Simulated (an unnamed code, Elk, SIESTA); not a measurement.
# One calculation of SnTe, 3 ways

```
CELL_PARAMETERS angstrom
0.00000 3.61115 3.61115
3.61115 0.00000 3.61115
3.61115 3.61115 0.00000
ATOMIC_POSITIONS crystal
Te 0.25000 0.25000 0.25000
Sn 0.00000 0.00000 0.00000
```

Measurements of this composition are mostly on another form, of space group No. 225.

Alike in all runs: task equation of state; functional PBEsol; k mesh 7 × 7 × 7; occupations fermi-dirac, width 0.05 eV; no spin polarisation; no spin-orbit coupling.

```
                                                                                      program and potentials  plane-wave cutoff (eV)         notes  equilibrium volume (Å³/atom)  bulk modulus (GPa)
                                                                       Elk, all-electron APW+lo, large basis                       -             -                         44.45                26.6
                                                             unnamed, all-electron LAPW, scalar-relativistic                       -             -                         44.44                26.5
SIESTA, files PseudoDojo sr-pbesol-0.4.1-standard, DZP (energy shift 0.003 Ry; two zetas on semicore shells)                       -  atomic basis                         45.42                26.6
```

The equilibrium volume spans 44.44 (unnamed code, all-electron LAPW, scalar-relativistic) to 45.42 Å³/atom (SIESTA, files PseudoDojo sr-pbesol-0.4.1-standard, DZP (energy shift 0.003 Ry; two zetas on semicore shells)), with all-electron results at 44.44 to 44.45. The bulk modulus spans 26.5 (unnamed code, all-electron LAPW, scalar-relativistic) to 26.6 GPa (Elk, all-electron APW+lo, large basis), with all-electron results at 26.5 to 26.6. Rows in atomic bases carry the error of their basis and grid, which can be large.

The functional is the same throughout but for its coding, so the spread measures potentials, basis and numerics; runs on potential files found faulty are left out.

Wall times with 2 atoms in the input: PBEsol equation of state in the unnamed code, 97 s on one thread of Arm Neoverse V2. Each time covers all that its run computed. The hosts were shared, and the unnamed code was a development build.
